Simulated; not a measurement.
GdNi: the effect of functional

Crystal: GdNi.

```
Gd Ni
1.0
     1.88900   -5.18250    0.00000
     1.88900    5.18250    0.00000
     0.00000    0.00000    4.22100
Gd Ni
2 2
Direct
  0.14000 0.86000 0.75000
  0.86000 0.14000 0.25000
  0.42800 0.57200 0.75000
  0.57200 0.42800 0.25000
```

Alike in all runs:

* Program: an electronic-structure code
* Task: band structure
* Potentials or basis: all-electron LAPW, scalar-relativistic
* Basis error allowed: 0.002 eV/atom
* k mesh: 8 × 8 × 6
* Occupations: fermi-dirac, width 0.05 eV
* Spin: collinear spin, ferromagnetic start
* Starting moments: [7.0, 7.0, 1.0, 1.0] μB

Q: One run gave: pressure -7.8 GPa; moment 14.35 μB; largest force 0.34 eV/Å. Which functional did it use?
A. LDA
B. PBEsol
C. r2SCAN

A: A.

```csv
functional,cutoff,pressure (GPa),moment (μB),largest force (eV/Å)
PBEsol,262 eV (chosen from the basis error),-4.5,14.42,0.24
LDA,263 eV (chosen from the basis error),-7.8,14.35,0.34
r2SCAN,262 eV (chosen from the basis error),-1.5,14.84,0.16
```

Caveats: an open f shell can end in a state above the lowest; the starting moments weren't kept (some runs).

Wall-clock times with 4 atoms in the input: LDA band structure, 89 s; PBEsol band structure, 89 s; r2SCAN band structure, 2 min. They ran on 4 threads of Arm Neoverse V2. The times give a sense of scale, and aren't a controlled comparison. The hosts were shared with other jobs. The program was a development build.
